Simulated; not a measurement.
**Sensitivity of the gradients in ScF3 to the input**

Cell: a COD entry, whose atoms a relaxation with PBE at fixed cell left in place.

```
Sc F
1.0
     4.01245    0.00000    0.00000
     0.00000    4.01245    0.00000
     0.00000    0.00000    4.01245
Sc F
1 3
Direct
  0.00000 0.00000 0.00000
  0.50000 0.00000 0.00000
  0.00000 0.50000 0.00000
  0.00000 0.00000 0.50000
```

Atoms are numbered from 1 in the order listed; like atoms form one site, named after its first atom.

Reference run. Method: Kohn–Sham DFT, PBE, plane waves and PAW, scalar-relativistic, 420 eV cutoff, Γ-centred 5×5×5 k-points, Fermi–Dirac smearing 0.02 eV.

Q: The input is changed as follows: `hamiltonian.xc`: pbe → revpbe. What happens to V_zz (10²¹ V/m²) and η?

A: 

| site | atom | V_zz reference | η reference | V_zz changed | η changed |
| --- | --- | --- | --- | --- | --- |
| F | 2 | 5.89 | 0.00 | 6.06 | 0.00 |

The largest change of V_zz is on F, from 5.89 to 6.06. In per cent, |V_zz| changes by +3 on F (all sites that start above 0.5). Sites without a gradient aren't listed.

Of two timed runs behind this (inputs of 4 atoms), the shorter needed 2.2 s of wall time and the longer 2.5 s, on one thread of Intel Xeon Platinum 8488C (Sapphire Rapids). The hosts were shared, and the program was a development build.
